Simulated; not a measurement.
Put InGaAs2 in P3m1 (No. 156): In on 1a; Ga on 1c; As on 1a and 1a.

These are results of DFT PBE, scalar-relativistic, plane waves, PAW, not measurements. Cutoff 420 eV, Γ-centred mesh, Gaussian smearing, no spin polarisation.

Formation energies are uncorrected and refer to the elements' standard structures at the same level.

Question: Which cell and coordinates does it relax to?

Answer:

Space group P3m1 (No. 156). a = 3.769 Å, b = 3.769 Å, c = 8.668 Å, α = 90.00°, β = 90.00°, γ = 120.00°
```csv
atom,site,symmetry,x,y,z
In,1a,3m.,0.0000,0.0000,0.1449
Ga,1c,3m.,0.6667,0.3333,0.8937
As,1a,3m.,0.0000,0.0000,0.7581
As,1a,3m.,0.0000,0.0000,0.4810
```

In is surrounded by 1 As at 2.91 Å, 3 Ga at 3.08 Å, 1 As at 3.35 Å and 6 In at 3.77 Å; Ga has 3 As at 2.47 Å and 3 In at 3.08 Å; around As on its first site lie 1 As at 2.40 Å, 3 Ga at 2.47 Å and 1 In at 3.35 Å; As on its second site is surrounded by 1 As at 2.40 Å and 1 In at 2.91 Å. Another local minimum with the same sites may exist.

Question: And its energy and gap?

Answer: The formation energy is +0.26 eV/atom and the gap on the 12×12×6 mesh of the 4-atom cell is 0 eV (a metal). It can't be a ground state, since the elements alone are lower.

The last run used Gaussian smearing of 0.10 eV. The reference form of As is held partly by dispersion forces, which this level lacks. A structure relaxed within its symmetry needn't be a true minimum. Another cell of InGaAs2 relaxed alike, in P-4m2 (a Materials Project cell), lies 0.53 eV/atom lower, so this cell isn't the stable form at this level.

Wall time of the runs with 4 atoms in the input, where recorded: PBE single point, 5.1 s; PBE cell relaxation (3 runs), 85 s to 4.8 min each. They ran on one thread of Intel Xeon Platinum 8259CL (Skylake/Cascade Lake). Launch command: `dft run input.yaml --threads 1 --pin off --max-ram 2560MiB --backend cpu --events-out ev --progress --plain --runs-dir out`. This isn't a like-for-like benchmark. The hosts were shared, and the program was a development build.
